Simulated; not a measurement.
All cells below were computed with PBE (plane-wave PAW, no spin polarisation, atoms fixed as given).

**Question.** Which of them gave these results: no gap, pressure -2.3 GPa, largest force 1.09 eV/Å, largest positive Bader charge +1.07 e?
A.
GaCl3 (420 eV, 5×5×5 mesh on the cell that ran, as a rule the primitive one, methfessel-paxton 0.0491 eV)
```cif
data_structure
_symmetry_space_group_name_H-M 'C2/m'
_symmetry_Int_Tables_number 12
_cell_length_a 11.8653
_cell_length_b 6.8076
_cell_length_c 7.0012
_cell_angle_alpha 90.000
_cell_angle_beta 125.690
_cell_angle_gamma 90.000
_cell_volume 459.30
loop_
_atom_site_label
_atom_site_type_symbol
_atom_site_symmetry_multiplicity
_atom_site_Wyckoff_symbol
_atom_site_fract_x
_atom_site_fract_y
_atom_site_fract_z
_atom_site_occupancy
Cl1 Cl 4 g 0.00000 0.73690 0.00000 1
Cl2 Cl 4 i 0.80765 0.50000 0.44090 1
Cl3 Cl 4 i 0.17873 0.00000 0.80470 1
Ga1 Ga 4 i 0.34131 0.00000 0.76998 1
```
B.
LaSi2Ir2 (420 eV, 9×9×9 mesh on the cell that ran, as a rule the primitive one, fermi-dirac 0.1 eV)
Space group I4/mmm (No. 139). a = 4.099 Å, b = 4.099 Å, c = 10.260 Å, α = 90.00°, β = 90.00°, γ = 90.00°
| atom | site | symmetry | x | y | z |
| --- | --- | --- | --- | --- | --- |
| Si | 4e | 4mm | 0.5000 | 0.5000 | 0.8730 |
| Ir | 4d | -4m2 | 0.5000 | 0.0000 | 0.7500 |
| La | 2a | 4/mmm | 0.0000 | 0.0000 | 0.0000 |
C.
Rb2IrCl6 (420 eV, 6×6×6 mesh on the cell that ran, as a rule the primitive one, fermi-dirac 0.1 eV)
```
Rb Ir Cl
1.0
     0.00000    5.00591    5.00591
     5.00591    0.00000    5.00591
     5.00591    5.00591    0.00000
Rb Ir Cl
2 1 6
Direct
  0.25000 0.25000 0.25000
  0.75000 0.75000 0.75000
  0.00000 0.00000 0.00000
  0.75700 0.24300 0.24300
  0.24300 0.75700 0.24300
  0.24300 0.75700 0.75700
  0.75700 0.24300 0.75700
  0.24300 0.24300 0.75700
  0.75700 0.75700 0.24300
```

**Answer.** C. The others gave LaSi2Ir2: no gap, 5.6 GPa; GaCl3: gap 4.40 eV, 3.6 GPa.

Origins: Rb2IrCl6, a known structure type with other elements, at an estimated volume; LaSi2Ir2, a database entry at a rescaled volume; GaCl3, a database entry at a rescaled volume. Caveats for one or more cells: many states at the Fermi level without spin polarisation, so a magnetic state may lie lower; correlation that this level lacks may open a gap in such a compound.

Time and hardware: 3 timed runs behind this (inputs of 5 to 9 atoms) took 90 s to 2.5 min of wall time each, on one thread of Intel Xeon Platinum 8175M (Skylake/Cascade Lake), where recorded. Launch command of the longest: `dft run input.yaml --threads 1 --pin off --max-ram 2560MiB --backend cpu --events-out ev --progress --plain --runs-dir out`. Some hosts were shared with other jobs. The program was a development build.
